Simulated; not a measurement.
The system is YNi5.

```
Y Ni
1.0
     4.88000    0.00000    0.00000
    -2.44000    4.22620    0.00000
     0.00000    0.00000    3.98000
Y Ni
1 5
Cartesian
  0.0000 0.0000 0.0000
  2.4400 1.4087 0.0000
  0.0000 2.8175 0.0000
  -1.2200 2.1131 1.9900
  1.2200 2.1131 1.9900
  2.4400 0.0000 1.9900
```

- Program: an electronic-structure code
- Task: relaxation of cell and atoms
- Functional: PBEsol
- Potentials or basis: built-in PAW
- Cutoff: 420 eV (not typed: the program's choice for these potentials)
- k mesh: 6 × 6 × 7
- Occupations: fermi-dirac, width 0.05 eV
- Spin: collinear spin, ferromagnetic start
- Starting moments: [0.0, 1.0, 1.0, 1.0, 1.0, 1.0] μB

At the start: volume 13.68 Å³/atom.

How do energy, volume and symmetry change on relaxing?

It ends after 5 steps and the volume is 13.03 Å³/atom (-4.8 %); space group P6/mmm (No. 191, to 0.05 Å); moment 1.38 μB per cell.

The path:
```csv
step,energy change (eV),largest force (eV/Å),volume (Å³)
1,0.0000,0.0000,82.08
2,-0.0872,0.0000,79.25
3,-0.0974,0.0000,78.06
4,-0.0976,0.0000,78.16
5,-0.0966,0.0000,78.16
```

Final structure:
```yaml
crystal:
  lattice:
    - [4.81146, 0.00000, 0.00000]
    - [-2.40573, 4.16685, 0.00000]
    - [0.00000, 0.00000, 3.89874]
  atoms:
    - { symbol: Y, position: [0.00000, 0.00000, 0.00000] }
    - { symbol: Ni, position: [0.66667, 0.33333, 0.00000] }
    - { symbol: Ni, position: [0.33333, 0.66667, 0.00000] }
    - { symbol: Ni, position: [0.00000, 0.50000, 0.50000] }
    - { symbol: Ni, position: [0.50000, 0.50000, 0.50000] }
    - { symbol: Ni, position: [0.50000, 0.00000, 0.50000] }
```

Caveat: the plane-wave basis is chosen anew once the cell has moved, so the energies of steps on either side of that aren't comparable; the PAW data sets come from PBE, with cores solved anew for the run's functional, which leaves a small shift of forces and pressure.

Timing: a run of the PBEsol cell relaxation behind this (6 atoms in its input) took 89 s (wall time) on one thread of Intel Xeon at 2.3 GHz, with a peak memory of 0.61 GiB. The command was `dft run input.yaml --threads 1 --pin off --max-ram 3584MiB --backend cpu --events-out ev --progress --plain --runs-dir out`. The host was shared with other jobs. The program was a development build.
